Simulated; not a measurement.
Bulk crystal (TiAl) after relaxation:

```cif
data_structure
_symmetry_space_group_name_H-M 'P4/mmm'
_symmetry_Int_Tables_number 123
_cell_length_a 2.8221
_cell_length_b 2.8221
_cell_length_c 4.0768
_cell_angle_alpha 90.000
_cell_angle_beta 90.000
_cell_angle_gamma 90.000
_cell_volume 32.47
loop_
_atom_site_label
_atom_site_type_symbol
_atom_site_symmetry_multiplicity
_atom_site_Wyckoff_symbol
_atom_site_fract_x
_atom_site_fract_y
_atom_site_fract_z
_atom_site_occupancy
Ti1 Ti 1 a 0.00000 0.00000 0.00000 1
Al1 Al 1 d 0.50000 0.50000 0.50000 1
```

Miller indices refer to the conventional cell of P4/mmm (No. 123), a = 2.822 Å, b = 2.822 Å, c = 4.077 Å, α = 90.00°, β = 90.00°, γ = 90.00°.

The (001) slab of 5 planes, 8.2 Å thick with 15 Å of vacuum as cut; outer planes Ti (top) and Ti (bottom).

These are results of an electronic-structure code, DFT PBE, scalar-relativistic, plane waves, PAW, not measurements. Plane waves to 420 eV, a k mesh through Γ of 12×12×1 on the computed 5-atom cell and Gaussian smearing (0.10 eV); no spin polarisation. A dipole correction removes the field between periodic images along c.

The slab isn't stoichiometric (Ti3Al2), so its surface energy depends on the chemical potentials; it is given with the excess atoms taken from the element's standard state, a limit at which the compound may itself be unstable, so the figure can be too low.

Results for the relaxed slab:

```json
{"Surface energy with the excess atoms taken from the elements": "2.22 J/m²", "Work function": "4.47 eV"}
```

Relaxation lowers the energy by 0.030 J/m² a face; the largest move is 0.094 Å.

```
plane (bottom to top) atoms spacing to next, bulk (Å) relaxed (Å) change (%)
                    1     Ti                      2.038        1.944        -4.7
                    2     Al                      2.038        2.039        +0.1
                    3     Ti                      2.038        2.039        +0.1
                    4     Al                      2.038        1.944        -4.7
                    5     Ti
```

Run times: 6 of the runs behind this needed 1.9 to 93 s of wall time each (median 10 s), on 1 to 4 threads of AMD EPYC 9R45 (Zen 5) or Intel Xeon Platinum 8259CL (Skylake/Cascade Lake), where recorded. For example: PBE cell relaxation (2 atoms), 11 s on one thread; PBE single point (2 runs, 2 to 5 atoms), 9.3 to 20 s each on one thread; PBE relaxation (5 atoms), 93 s on one thread. Launch command of the longest: `dft run input.yaml --threads 1 --pin off --max-ram 2560MiB --backend cpu --events-out ev --progress --plain --runs-dir out`. Each time covers all that its run computed. Some hosts were shared, so the times are rough. The program was a development build.
